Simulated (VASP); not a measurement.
Crystal: VS.

```
V S
1.0
     3.34000    0.00000    0.00000
    -1.67000    2.89252    0.00000
     0.00000    0.00000    5.78500
V S
2 2
Direct
  0.00000 0.00000 0.00000
  0.00000 0.00000 0.50000
  0.33333 0.66667 0.25000
  0.66667 0.33333 0.75000
```

Base run:

* Program: VASP 6.6.1
* Functional: r2SCAN
* Potentials or basis: VASP PAW PBE potentials, release 64 (V_sv, S)
* Cutoff: 520 eV
* k mesh: 7 × 7 × 4
* Occupations: fermi-dirac, width 0.05 eV
* Spin: collinear spin, typed start
* Starting moments: [2.0, -2.0, 0.0, 0.0] μB

Its results: band gap on the k mesh none (metal or under the smearing width); pressure -4.6 GPa; net moment 0.00 μB per cell.

Question: The run is repeated on the same cell with these changes: moments at the start from [2.0, -2.0, 0.0, 0.0] to [2.0, 2.0, 0.0, 0.0]. What comes out?

Answer: Band gap on the k mesh none (metal or under the smearing width); pressure -2.5 GPa; net moment -0.10 μB per cell; site moments V -0.06; S +0.00 μB.

Caveats: the PAW data sets were made with another functional, which shifts forces and pressure a little.

Of two timed runs behind this (r2SCAN single point; inputs of 4 atoms), the shorter took 6.4 min of wall time and the longer 14 min, on one MPI rank of Intel Xeon Platinum 8488C (Sapphire Rapids). Launch command: `mpirun -np 1 vasp_std > vasp.out`. The hosts were shared with other jobs.
